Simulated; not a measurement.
Single points with PBEsol, PAW, spin-restricted, at the geometries given.

Question: Which of them gave these results: gap on the mesh 1.10 eV, pressure 12.2 GPa, largest force 0.00 eV/Å, largest positive Bader charge +2.06 e?
A.
AlAs (420 eV, 8×8×8 mesh on the cell that ran, as a rule the primitive one, fermi-dirac 0.1 eV)
```cif
data_structure
_symmetry_space_group_name_H-M 'F-43m'
_symmetry_Int_Tables_number 216
_cell_length_a 5.4361
_cell_length_b 5.4361
_cell_length_c 5.4361
_cell_angle_alpha 90.000
_cell_angle_beta 90.000
_cell_angle_gamma 90.000
_cell_volume 160.64
loop_
_atom_site_label
_atom_site_type_symbol
_atom_site_symmetry_multiplicity
_atom_site_Wyckoff_symbol
_atom_site_fract_x
_atom_site_fract_y
_atom_site_fract_z
_atom_site_occupancy
As1 As 4 d 0.25000 0.25000 0.75000 1
Al1 Al 4 a 0.00000 0.00000 0.00000 1
```
B.
BaAgSb (420 eV, 8×8×4 mesh on the cell that ran, as a rule the primitive one, fermi-dirac 0.0159 eV)
```
Ag Sb Ba
1.0
     2.44445    4.23390    0.00000
    -2.44445    4.23390    0.00000
     0.00000    0.00000    9.27545
Ag Sb Ba
2 2 2
Cartesian
  0.0000 0.0000 0.0000
  0.0000 0.0000 4.6377
  -0.0002 2.8227 6.9566
  -0.0002 5.6451 2.3189
  -0.0002 2.8227 2.3189
  -0.0002 5.6451 6.9566
```
C.
Cs2PdI2Br4 (420 eV, 4×4×4 mesh on the cell that ran, as a rule the primitive one, fermi-dirac 0.0309 eV)
```cif
data_structure
_symmetry_space_group_name_H-M 'I4/mmm'
_symmetry_Int_Tables_number 139
_cell_length_a 8.5249
_cell_length_b 8.5249
_cell_length_c 9.1230
_cell_angle_alpha 90.000
_cell_angle_beta 90.000
_cell_angle_gamma 90.000
_cell_volume 663.00
loop_
_atom_site_label
_atom_site_type_symbol
_atom_site_symmetry_multiplicity
_atom_site_Wyckoff_symbol
_atom_site_fract_x
_atom_site_fract_y
_atom_site_fract_z
_atom_site_occupancy
Pd1 Pd 2 a 0.00000 0.00000 0.00000 1
I1 I 4 e 0.00000 0.00000 0.34815 1
Cs1 Cs 4 d 0.00000 0.50000 0.25000 1
Br1 Br 8 h 0.20356 0.20356 0.00000 1
```

Answer: A. The others gave Cs2PdI2Br4: gap 0.82 eV, -0.9 GPa; BaAgSb: no gap, 8.4 GPa.

Origins: Cs2PdI2Br4, a database entry at a rescaled volume; BaAgSb, a database entry at a rescaled volume; AlAs, a known structure type with other elements, at an estimated volume. Caveats for one or more cells: no spin-orbit coupling, which can shift this gap by tenths of an eV.

Run times: 3 timed runs behind this (inputs of 2 to 9 atoms) took 25 s to 1.9 min of wall time each, on one thread (processor not recorded). The program was a development build.
